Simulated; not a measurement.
(100) slab cut from the bulk of AlAs, 15 Å of vacuum:

```
CELL_PARAMETERS angstrom
4.05003 0.00000 0.00000
0.00000 4.05003 0.00000
0.00000 0.00000 25.02332
ATOMIC_POSITIONS crystal
As 0.00000 0.50000 0.29972
Al 0.50000 0.50000 0.35694
As 0.50000 0.00000 0.41417
Al 0.00000 0.00000 0.47139
As 0.00000 0.50000 0.52861
Al 0.50000 0.50000 0.58583
As 0.50000 0.00000 0.64306
Al 0.00000 0.00000 0.70028
```

Theory: DFT PBE, scalar-relativistic, plane waves, PAW. Settings: cutoff 420 eV, Γ-centred mesh 7×7×1 on the computed 8-atom cell, Gaussian smearing of 0.05 eV; no spin polarisation. The cell repeats along c with a dipole correction in the vacuum.

This base run converges in 12 iterations with a largest force of 0.377 eV/Å and a work function of 4.68 eV on the top face.

One setting at a time is then changed, some of them on purpose to poor values; changes count from the base run, energies are extrapolated to zero smearing, γ keeps the base's bulk energy, atoms stay where they are, and risky runs are capped at 50 to 100 iterations. The base run carries 0.00 μB a cell. Where the moment changes much, the run ended in another magnetic state, and its other changes belong to that and not to the setting alone.

**Question.** What does each change do? the slab thickened to 10 atoms (same faces, atoms at the bulk's places); isolated along c; vacuum of 10 Å; vacuum of 3 Å; field of -0.3 V/Å along c; cutoff 300 eV; spin: collinear; the slab thickened to 12 atoms (same faces, atoms at the bulk's places).

**Answer.**
| change | outcome | SCF iterations | ΔE (meV/atom) | Δγ (J/m²) | Δφ top (eV) | largest force (eV/Å) | largest change of a force (eV/Å) | moment (μB a cell) |
| --- | --- | --- | --- | --- | --- | --- | --- | --- |
| the slab thickened to 10 atoms (same faces, atoms at the bulk's places) | converged | 13 | -95.2 | +0.017 | +0.03 | 0.327 |  | 0.00 |
| isolated along c | converged with warnings | 12 | 0.0 | 0.000 | 0.00 | 0.377 | 0.000 | 0.00 |
| vacuum of 10 Å | converged with warnings | 14 | 0.0 | 0.000 | 0.00 | 0.377 | 0.000 | 0.00 |
| vacuum of 3 Å | converged with warnings | 14 | -114.5 | -0.447 |  | 1.887 | 1.996 | 0.00 |
| field of -0.3 V/Å along c | converged | 13 | -2.0 |  |  | 0.366 | 0.023 | 0.00 |
| cutoff 300 eV | converged with warnings | 14 | +46.8 |  | -0.01 | 0.378 | 0.016 | 0.00 |
| spin: collinear | converged | 20 | -1.1 | -0.004 | -0.24 | 0.389 | 0.103 | 0.99 |
| the slab thickened to 12 atoms (same faces, atoms at the bulk's places) | converged | 15 | -159.8 | +0.028 | +0.08 | 0.361 |  | 0.00 |

In some of the runs (vacuum 10, vacuum 3) charge leaks into the vacuum, so their work functions can be off.

Cost: 9 runs of about 8.2 core-minutes in all, on Intel Xeon Platinum 8259CL (Skylake/Cascade Lake) (shared hosts).